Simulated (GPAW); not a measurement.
# TiSe2 (P-3m1) in GPAW: reference runs

Aim: a first look at TiSe2 with PBE, on the cell as given.

The COD entry that gives the cell may itself be a prediction, so a difference from it is no test against experiment.

Everything below comes from runs of GPAW 26.7.0. Logs are shortened: lines on timing, memory, paths and dates and some standing lists are left out, and cuts for length are marked. The log counts tension as positive stress, the text compression.

## (1) Starting point

The structure is trigonal, space group P-3m1 (No. 164). Conventional cell: a = 3.536 Å, b = 3.536 Å, c = 6.004 Å, α = 90.00°, β = 90.00°, γ = 120.00°. Around Se (site symmetry 3m) lie 3 Ti at 2.55 Å. Ti (site symmetry -3m) has 6 Se at 2.55 Å as nearest neighbours.

## (2) Single point, PBE

The input, run.py:

```python
from ase import Atoms
from ase.dft.bandgap import bandgap
from ase.io import write
from ase.units import Bohr, GPa
from gpaw import GPAW, PW
from gpaw.elf import elf_from_dft_calculation

atoms = Atoms(['Se', 'Se', 'Ti'],
              cell=[[3.536, 0.0, 0.0],
                    [-1.768, 3.0622658278, 0.0],
                    [0.0, 0.0, 6.004]],
              scaled_positions=[[0.6666666667, 0.3333333333, 0.7448],
                                [0.3333333333, 0.6666666667, 0.2552],
                                [0.0, 0.0, 0.0]],
              pbc=True)

calc = GPAW(mode=PW(600),
            xc='PBE',
            kpts={'size': (9, 9, 5), 'gamma': True},
            occupations={'name': 'fermi-dirac', 'width': 0.05},
            nbands=24,
            convergence={'density': 1e-05, 'energy': 1e-05},
            maxiter=150,
            txt='gpaw.txt')
atoms.calc = calc
energy = atoms.get_potential_energy()
forces = atoms.get_forces()
stress = atoms.get_stress()
calc.write('gs.gpw')
write('result.traj', atoms)
print(f'Energy: {energy:.6f} eV')
print('Forces (eV/A):')
print(forces.round(4))
print('Stress (GPa):', (stress / GPa).round(3))
print('Fermi level:', round(calc.get_fermi_level(), 4), 'eV')
print(f'Gap: {bandgap(calc)[0]:.4f} eV, direct: {bandgap(calc, direct=True)[0]:.4f} eV')

# fields on the real-space grid
write('density.cube', atoms, data=calc.get_pseudo_density() * Bohr**3)
write('potential.cube', atoms, data=calc.get_electrostatic_potential())
write('elf.cube', atoms, data=elf_from_dft_calculation(calc).data)
```

Potentials or basis: GPAW PAW data sets (gpaw-data 1.2.1), pw.

Launch:

```sh
> OMP_NUM_THREADS=1 python run.py
```

gpaw.txt:

```text
__  _  _
 | _ |_)|_||  |
 |__||  | ||/\| - 26.7.0

Input parameters:
  mode=PW(ecut=600.0),
  convergence={'density': 1e-05, 'energy': 1e-05},
  kpts=MonkhorstPack(size=(9, 9, 5), gamma=True),
  maxiter=150,
  nbands=24,
  occupations=Occupations(name='fermi-dirac', width=0.05),
  xc=XC(name='PBE')

Diagonalizing LCAO Hamiltonian
Converting LCAO to pw mode

            Se

         Se

       Ti

Atoms  # Å, Bohr magnetons
|   | symbol |         x |        y |        z |    initial magnetic moments |
|---|--------|-----------|----------|----------|-----------------------------|
| 0 |     Se |  1.768000 | 1.020755 | 4.471779 | ( 0.0000,  0.0000,  0.0000) |
| 1 |     Se | -0.000000 | 2.041511 | 1.532221 | ( 0.0000,  0.0000,  0.0000) |
| 2 |     Ti |  0.000000 | 0.000000 | 0.000000 | ( 0.0000,  0.0000,  0.0000) |

Unit cell  # Å
| periodic |         x |        y |        z |  lengths |     angles |
|----------|-----------|----------|----------|----------|------------|
|      yes |  3.536000 | 0.000000 | 0.000000 | 3.536000 |  90.000000 |
|      yes | -1.768000 | 3.062266 | 0.000000 | 3.536000 |  90.000000 |
|      yes |  0.000000 | 0.000000 | 6.004000 | 6.004000 | 120.000000 |

Number of symmetries: 12
Symmetry operations  # r_c * U_cc + t_c -> r_c
|    | kind |            matrix            |
|----|------|------------------------------|
|  0 |  σ   |  1, 1, 0,  0,-1, 0,  0, 0, 1 |
|  1 |  S6  |  1, 1, 0, -1, 0, 0,  0, 0,-1 |
|  2 |  E   |  1, 0, 0,  0, 1, 0,  0, 0, 1 |
|  3 |  C2  |  1, 0, 0, -1,-1, 0,  0, 0,-1 |
|  4 |  C2  |  0, 1, 0,  1, 0, 0,  0, 0,-1 |
|  5 |  C3  |  0, 1, 0, -1,-1, 0,  0, 0, 1 |
|  6 |  S6  |  0,-1, 0,  1, 1, 0,  0, 0,-1 |
|  7 |  σ   |  0,-1, 0, -1, 0, 0,  0, 0, 1 |
|  8 |  σ   | -1, 0, 0,  1, 1, 0,  0, 0, 1 |
|  9 |  i   | -1, 0, 0,  0,-1, 0,  0, 0,-1 |
| 10 |  C3  | -1,-1, 0,  1, 0, 0,  0, 0, 1 |
| 11 |  C2  | -1,-1, 0,  0, 1, 0,  0, 0,-1 |

BZ-sampling:
  Number of BZ points: 405
  Number of IBZ points: 50

  Monkhorst-Pack size: [9, 9, 5]
  Monkhorst-Pack shift: [0, 0, 0]

K-points  # in reciprocal-cell coordinates
|     |                                coordinates |     weight |
|-----|--------------------------------------------|------------|
|   0 | (  0.00000000,   0.00000000,   0.00000000) | 0.00246914 |
|   1 | (  0.00000000,   0.00000000,   0.20000000) | 0.00493827 |
|   2 | (  0.00000000,   0.00000000,   0.40000000) | 0.00493827 |
|   3 | (  0.11111111,   0.00000000,  -0.40000000) | 0.01481481 |
|   4 | (  0.11111111,   0.00000000,  -0.20000000) | 0.01481481 |
|   5 | (  0.11111111,   0.00000000,   0.00000000) | 0.01481481 |
|   6 | (  0.11111111,   0.00000000,   0.20000000) | 0.01481481 |
|   7 | (  0.11111111,   0.00000000,   0.40000000) | 0.01481481 |
|   8 | (  0.22222222,  -0.11111111,   0.00000000) | 0.01481481 |
|   9 | (  0.22222222,  -0.11111111,   0.20000000) | 0.02962963 |
| ... |                                            |            |
|  49 | (  0.44444444,   0.44444444,   0.40000000) | 0.02962963 |

Plane wave coefficients: 2193
Cutoff: 600.0 eV

Spin-components: 1 (collinear spins)
Bands:           24
Projectors:      16
Spin-degeneracy: 2
Datatype:        complex128

Parallelization:
  kpt:    1
  domain: 1
  band:   1

Density:
  Valence electrons: 24.0
  Components: 1
  Grid points: [20 20 35]
  Charge: 0.0  # |e|

Potential:
  Grid points: [20 20 35]

species:
  Se:
    name:    Selenium
    Z:       34.0
    valence: 6
    core:    28
    charge:  0.0  # [|e|]
    compensation charges:
      type: gauss
      rc: 0.27  # [Å]
      lmax: 2
    cutoffs:
      filter: 1.77  # [Å]
      core: 2.67  # [Å]
    projectors
    | kind |    occ | energy [eV] | rcut [Å] |
    |------|--------|-------------|----------|
    |   4s |  2.000 |     -17.277 |    0.847 |
    |   4p |  4.000 |      -6.512 |    1.005 |
    |    s |        |       9.935 |    0.847 |
    |    p |        |      20.699 |    1.005 |
    |    d |        |       0.000 |    0.847 |

    Using partial waves for Se as LCAO basis

  Ti:
    name:    Titanium
    Z:       22.0
    valence: 12
    core:    10
    charge:  0.0  # [|e|]
    compensation charges:
      type: gauss
      rc: 0.38  # [Å]
      lmax: 2
    cutoffs:
      filter: 2.23  # [Å]
      core: 1.02  # [Å]
    projectors
    | kind |    occ | energy [eV] | rcut [Å] |
    |------|--------|-------------|----------|
    |   3s |  2.000 |     -62.623 |    1.270 |
    |   4s |  2.000 |      -4.466 |    1.270 |
    |   3p |  6.000 |     -38.862 |    1.058 |
    |   4p |  0.000 |      -1.466 |    1.058 |
    |   3d |  2.000 |      -4.258 |    1.058 |
    |    d |        |      22.953 |    1.058 |

    Using partial waves for Ti as LCAO basis

Reference energy: -155431.078543  # eV

eigensolver:
  PPCG
  Converge bands: occupied
  niter=2

density mixing:
  MSR1-Mixer
  Pratt-step length: 0.05
  Maximum mixing coefficient: 0.75
  Old densities: 10
  SVD Regularization: 0.005
  Good broyden scale: 1.0
  Trust region scale: 1.0
  Backstep threshold: 4.0
  History deletion threshold: 6.0
  Fourier metric: weight=20.0, sigma=0.015

occupation numbers:
  Fermi-Dirac:
    width: 0.0500  # eV

poisson solver:
  ecut: 4800.0  # eV

xc functional:
  name: PBE with 2 nearest neighbor stencil

convergence criteria:
- Maximum integral of absolute [dens]ity change: 1e-05 electrons / valence electron
- Maximum [total energy] change in last 3 cyles: 1e-05 eV / valence electron
- Maximum integral of absolute [eigenst]ate change: 4e-08 eV^2 / valence electron
maximum number of iterations: 150

SCF iterations
|iter     | |      energy | eigst |  dens |
|---------|-|-------------|-------|-------|
|iter:   1| |  -17.372291 | -0.10 |       |
|iter:   2| |  -17.241884 | -2.46 | -1.14 |
|iter:   3| |  -17.000108 | -2.05 | -1.20 |
|iter:   4| |  -16.989994 | -2.73 | -1.50 |
|iter:   5| |  -16.998892 | -3.29 | -1.84 |
|iter:   6| |  -16.993977 | -4.02 | -2.12 |
|iter:   7| |  -16.993989 | -5.69 | -3.07 |
|iter:   8| |  -16.993993c| -6.25 | -3.50 |
|iter:   9| |  -16.993993c| -7.62c| -4.27 |
|iter:  10| |  -16.993993c| -8.12c| -4.96 |
|iter:  11| |  -16.993993c| -8.66c| -5.61c|

Converged in 11 steps
Energy contributions relative to reference atoms: (reference = -155431.078543)

Energy contributions:
  Kinetic:          24.872808
  Coulomb:         -25.901030
  Zero:              0.014978
  External:          0.000000
  Xc:              -15.977544
  Entropy:          -0.006410
  Spinorbit:         0.000000
  ----------------------------
  Free energy:     -16.997198
  Extrapolated:    -16.993993

dipole moment: (-5.639339, -9.767621, -19.150786)  # |e|*Ang

Fermi level: 6.347
Eigenvalues  # (at kpt = [0.000, 0.000, 0.000])
| band index |      eig [eV] | occ [0-2] |
|------------|---------------|-----------|
|          0 |       -51.254 |     2.000 |
|          1 |       -27.490 |     2.000 |
|          2 |       -27.482 |     2.000 |
|          3 |       -27.482 |     2.000 |
|          4 |        -7.609 |     2.000 |
|          5 |        -6.179 |     2.000 |
[... 9 lines left out ...]
|         15 |         9.664 |     0.000 |
|         16 |         9.664 |     0.000 |
|        ... |               |           |
|         23 |        18.672 |     0.000 |

No gap
No difference between direct/indirect transitions

Forces  # eV/Ang
|        x |       y |        z |
|----------|---------|----------|
|  0.00000 | 0.00000 | -0.10060 |  # Se   0
| -0.00000 | 0.00000 |  0.10060 |  # Se   1
| -0.00000 | 0.00000 |  0.00000 |  # Ti   2

Stress tensor  # eV/Ang^3
|         x |         y |         z |
|-----------|-----------|-----------|
| -0.006387 | -0.000000 |  0.000000 |
| -0.000000 | -0.006387 |  0.000000 |
|  0.000000 |  0.000000 | -0.013640 |

# Writing to gs.gpw (mode='')
```

Run time: 43 s. Hardware: 1 thread of Arm Neoverse V1, shared host; peak memory 0.21 GiB.

What came out:

```
Free energy            : -16.9972 eV
Pressure               : 1.4 GPa
Largest force          : 0.101 eV/Å
Band gap on the k mesh : none (metal or under the smearing width)
```

Forces in eV/Å, atoms in the order of the input:
```
Se   0.000  0.000 -0.101
Se   0.000  0.000  0.101
Ti   0.000  0.000  0.000
```

Caveat: this functional lacks dispersion, which binds the layers, so the pressure and a relaxed spacing across them are unreliable.
